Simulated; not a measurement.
The system is MgBr2.

```xyz
3
Lattice="3.8100 0.0000 0.0000 -1.9050 3.2996 0.0000 0.0000 0.0000 6.2600" Properties=species:S:1:pos:R:3 pbc="T T T"
Br    1.9050    1.0999    4.6950
Br    0.0000    2.1997    1.5650
Mg    0.0000    0.0000    0.0000
```

Base run:

```yaml
Program: an electronic-structure code
Functional: PBEsol
Potentials_or_basis: all-electron LAPW, scalar-relativistic
Cutoff: 174 eV
Density_cutoff: 697 eV
Basis_error_allowed: 0.002 eV/atom
k_mesh: 8 × 8 × 5
Occupations: fermi-dirac, width 0.05 eV
Spin: no spin polarisation
```

Its results: band gap on the k mesh 4.12 eV, direct; pressure -0.9 GPa; largest force 0.402 eV/Å.

Problem. The run is repeated on the same cell with these changes: functional from PBEsol to LDA. What comes out?

Solution. Band gap on the k mesh 3.94 eV, direct; pressure -2.6 GPa; largest force 0.492 eV/Å.

LDA binds more tightly than PBEsol, so the same cell stands under less pressure.

Caveats: the cell's inner coordinates are idealised or old, which leaves forces on the atoms; this functional lacks dispersion, which binds the layers, so the pressure and a relaxed spacing across them are unreliable (some runs).

Not every run made on this cell is shown here.

Wall-clock times with 3 atoms in the input: LDA band structure, 5.8 s; PBEsol band structure, 6.2 s. They ran on 2 threads of Intel Xeon 6975P-C (Granite Rapids). Each time covers all that its run computed. The hosts were shared with other jobs. The program was a development build.
